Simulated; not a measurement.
Ta2N: the effect of functional

Crystal: Ta2N.

```
Ta N
1.0
     3.11286    0.00000    0.00000
    -1.55643    2.69582    0.00000
     0.00000    0.00000    4.86984
Ta N
2 1
Direct
  0.33333 0.66667 0.25471
  0.66667 0.33333 0.74529
  0.00000 0.00000 0.00000
```

The cell comes from a database or a generator and needn't be the stable form of this composition.

Alike in all runs:

* Program: an electronic-structure code
* Task: band structure
* Potentials or basis: all-electron LAPW, scalar-relativistic
* Cutoff: 337 eV (chosen from the basis error)
* Basis error allowed: 0.002 eV/atom
* k mesh: 10 × 10 × 6
* Occupations: fermi-dirac, width 0.05 eV
* Spin: no spin polarisation

One run gave: pressure -14.5 GPa; largest force 0.45 eV/Å. Which functional did it use?
A. r2SCAN
B. LDA
C. PBEsol

B.

```tsv
functional	pressure (GPa)	largest force (eV/Å)
PBEsol	-9.1	0.30
LDA	-14.5	0.45
r2SCAN	-5.2	0.10
```

Runs at the PBE level aren't shown here.

Wall times with 3 atoms in the input: LDA band structure, 43 s; PBEsol band structure, 44 s; r2SCAN band structure, 47 s. They ran on 2 threads of Arm Neoverse V1. Each time covers all that its run computed. The hosts were shared, and the program was a development build.
